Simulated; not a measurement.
# GeAs: one input, then a changed one

The cell comes from COD entry 1528444, which wasn't checked; take it as a given geometry. The listed cell was then made from it by scaling, straining or moving an atom.

First run: DFT, PBE, PAW with the program's default frozen-core files, scalar-relativistic.

Command: `dft run input.yaml --threads 1 --pin off --max-ram 2048MiB --backend cpu --events-out ev --progress --plain --runs-dir out` The run took 19 s on 1 thread of Arm Neoverse V1, with other jobs on the host.

```yaml
crystal:
  lattice:
    - [-1.8418900183, 1.8418900183, 2.8914946398]
    - [1.8418900183, -1.8418900183, 2.8914946398]
    - [1.8418900183, 1.8418900183, -2.8914946398]
  atoms:
    - { symbol: Ge, position: [0.0, 0.0, 0.0] }
    - { symbol: As, position: [0.414, 0.414, 0.0] }
kpoints:
  mp_grid: { grid: [14, 14, 14] }
scf:
  occupations: { method: fermi_dirac, width: 0.05 }
hamiltonian:
  xc: pbe
  pseudopotentials: { kind: paw }
output:
  forces: true
  stress: true
  eigenvalues: true
  efg: { contact_densities: true }
```

Result: converged; pressure 5.83 GPa; largest force 0.811 eV/Å; 7 SCF iterations.

The input is then changed:

```diff
@@ -10,5 +10,5 @@
   mp_grid: { grid: [14, 14, 14] }
 scf:
-  occupations: { method: fermi_dirac, width: 0.05 }
+  occupations: { method: methfessel_paxton, width: 0.025 }
 hamiltonian:
   xc: pbe
@@ -19,3 +19,7 @@
   eigenvalues: true
   efg: { contact_densities: true }
+magnetization:
+  spin_polarized: true
+basis:
+  xc_grid: 4
```

Q: What does the second run give?

A: It converged; pressure 5.81 GPa; largest force 0.827 eV/Å; moment 0.00 μB; 9 SCF iterations.
